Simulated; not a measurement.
## HF on several surfaces: where does it stick?

Plane-wave DFT, PBE+D3(BJ), scalar-relativistic PAW potentials, cutoff 420 eV, no spin-orbit coupling; no spin polarisation. One HF on the relaxed slab of each surface, relaxed from 2 starts; the lowest end is kept. E_ads counts from the clean slab and the free molecule, negative is bound, no zero-point or thermal terms.

| surface | area per molecule (Å²) | slab thickness (Å) |
| --- | --- | --- |
| GaN (P6_3mc)(100), top plane GaN | 33 | 6.5 |
| Pt (Fm-3m)(100), top plane Pt | 31 | 5.9 |
| TaC (Fm-3m)(111), top plane Ta | 34 | 6.4 |
| TiO₂ (P4_2/mnm)(110), top plane O | 39 | 5.8 |
| TiC (Fm-3m)(100), top plane TiC | 37 | 6.4 |

Order the surfaces by binding, and say what becomes of the molecule.

| surface | E_ads (eV) | ends as | lowest atom over the slab (Å) |
| --- | --- | --- | --- |
| GaN (P6_3mc)(100), top plane GaN | -2.79 | F + H | 0.94 |
| TaC (Fm-3m)(111), top plane Ta | -2.46 | F + H | 0.83 |
| TiO₂ (P4_2/mnm)(110), top plane O | -0.75 | one piece | 0.62 |
| TiC (Fm-3m)(100), top plane TiC | -0.51 | one piece | 1.63 |
| Pt (Fm-3m)(100), top plane Pt | -0.23 | one piece | 2.02 |

What does that mean for selective growth or etching at 500 K?

Where it stays in one piece the residence time is τ = 10⁻¹³ s × exp(−E_ads/k_BT): TiO₂ (P4_2/mnm)(110), top plane O 10^-5 s, TiC (Fm-3m)(100), top plane TiC 10^-8 s, Pt (Fm-3m)(100), top plane Pt 10^-11 s. Where it came apart without a barrier in the relaxation, the energy is that of a reaction, and the way back is recombination. The spread of 2.56 eV between the strongest and the weakest surface is 59 k_BT, which favours GaN (P6_3mc)(100), top plane GaN. Selectivity in a process also hangs on barriers, coverage, defects and the groups that really cover the surface; few starts were tried, so lower ends can exist.

Spin-orbit coupling, left out, matters for the members with heavy elements. Slabs are thin, meshes coarse (errors of a tenth or two of an eV), and their faces ideal or simply closed, not reconstructed as in a reactor.

Cost: about 420 core-minutes for the runs cited, on AMD EPYC 7R13 Processor (Zen 3), Intel Xeon 6975P-C (Granite Rapids), Arm Neoverse V2 and other processors (shared hosts).